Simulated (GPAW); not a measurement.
## TiPd3: energy against volume and a worked fit

Space group Pm-3m (No. 221). a = 3.820 Å, b = 3.820 Å, c = 3.820 Å, α = 90.00°, β = 90.00°, γ = 90.00°
```csv
atom,site,symmetry,x,y,z
Pd,3c,4/mm.m,0.5000,0.5000,0.0000
Ti,1a,m-3m,0.0000,0.0000,0.0000
```

The cell was scaled at fixed shape and fractions and run with GPAW, the program's PAW data sets (release 1.2.1) made for this functional, cutoff 600 eV; LDA, k mesh 7 × 7 × 7 on the cell of 4 atoms, fermi-dirac occupations of 0.05 eV, no spin polarisation, no spin-orbit coupling. Energies are those that the program minimises, any entropy of the smearing included. For a metal such a mesh isn't converged to the digits shown.

```csv
V (Å³/atom),energy over the lowest row (meV/atom)
13.0996,57.19
13.3783,28.16
13.6570,?
13.9357,0.68
14.2145,0.00
14.4932,6.74
14.7719,20.04
```

Fit the third-order Birch-Murnaghan form, give V0, B0 and B′, and predict the energy left open.

With y = (V0/V)^(2/3), E = E0 + (9 V0 B0/16) [(y - 1)³ B′ + (y - 1)² (6 - 4y)]. Least squares through the rows shown give V0 = 14.0980 Å³/atom, E0 = -0.67 meV, B0 = 226.3 GPa (1 eV/Å³ = 160.218 GPa) and B′ = 5.02, with a largest miss of 0.01 meV. At V = 13.6570 the form with these constants gives 9.71 meV; the run gave 9.72 meV an atom.

Run time: the LDA equation of state behind this (4 atoms in its input) took 6.4 min (wall time) on one thread of Arm Neoverse V1. The host was shared with other jobs.
